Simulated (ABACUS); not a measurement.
Crystal: ZrB.

```
Zr B
1.0
     0.00000    2.32500    2.32500
     2.32500    0.00000    2.32500
     2.32500    2.32500    0.00000
Zr B
1 1
Direct
  0.00000 0.00000 0.00000
  0.50000 0.50000 0.50000
```

```yaml
Program: ABACUS 3.10.1
Task: single point
Functional: PBE
Potentials_or_basis: PseudoDojo NC SR 0.4.1 PBE standard
Cutoff: 1034 eV
Density_cutoff: 4136 eV
Basis: plane waves
k_mesh: 10 × 10 × 10
Occupations: fermi-dirac, width 0.05 eV
Spin: no spin polarisation
```

On this cell: pressure 34.6 GPa; largest force zero by symmetry; band gap on the k mesh none (metal or under the smearing width).

The same run follows on a disturbed copy (atoms moved at random, drawn with an rms of 0.05 Å):

```xyz
2
Lattice="0.0000 2.3250 2.3250 2.3250 0.0000 2.3250 2.3250 2.3250 0.0000" Properties=species:S:1:pos:R:3 pbc="T T T"
Zr    0.0327    0.0060    0.0193
B     2.3402    2.3660    2.3105
```

Q: What changes?

A: The energy (extrapolated to zero smearing) moves by +6.4 meV/atom; pressure 34.8 GPa; largest force 0.502 eV/Å; band gap on the k mesh none (metal or under the smearing width).

Forces in eV/Å, atoms in the order of the input:
```
Zr  -0.169  0.340 -0.328
B    0.169 -0.340  0.328
```

Stress tensor (GPa, compression positive):
```
34.61  0.07 -0.07
 0.07 34.86  0.14
-0.07  0.14 34.84
```

Caveats: the pressure on the cell as given is tens of GPa (some runs).

Cost: of two timed runs behind this (PBE single point; inputs of 2 atoms), the shorter took 8.2 s of wall time and the longer 73 s, on 4 MPI ranks of Intel Xeon Platinum 8375C (Ice Lake). Launch command: `OMP_NUM_THREADS=1 mpirun -np 4 abacus > log`. The hosts were shared with other jobs.
